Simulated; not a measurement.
Space group Fm-3m (No. 225). a = 10.881 Å, b = 10.881 Å, c = 10.881 Å, α = 90.00°, β = 90.00°, γ = 90.00°
```
atom site symmetry x y z
  Rb    8c      -43m  0.2500  0.7500  0.7500
  Rb    4b m-3m  0.5000  0.0000  0.0000
  Sr    4a m-3m  0.0000  0.0000  0.0000
```

Equation of state of this Rb$_{3}$Sr structure (not necessarily the ground state), with shape and atoms relaxed at each volume where symmetry leaves them free. It has no gap at any of these volumes. These are results of DFT PBE, scalar-relativistic, plane waves, PAW, not measurements.

Cutoff 420 eV; k points 8×8×8 on the computed 4-atom cell (Γ-centred); Gaussian smearing, width 0.10 eV; no spin polarisation.

```tsv
V (Å³/atom)	E − E(largest V) (meV/atom)	P (GPa)
70.846	5.64	0.60
73.262	-1.97	0.41
75.677	-6.86	0.24
78.092	-9.39	0.10
80.507	-9.88	-0.03
82.923	-8.60	-0.14
85.338	-5.78	-0.23
88.558	0.00	-0.34
```

Question: Fit a third-order Birch–Murnaghan equation to E(V).

Answer: V0 = 79.92 Å³/atom, B0 = 4 GPa, B0' = 3.7.

Wall-clock times with 4 atoms in the input, where recorded: PBE single point (7 runs), 13 to 19 s each; PBE cell relaxation, 34 s. They ran on one thread (processor not recorded). This isn't a like-for-like benchmark. The program was a development build.
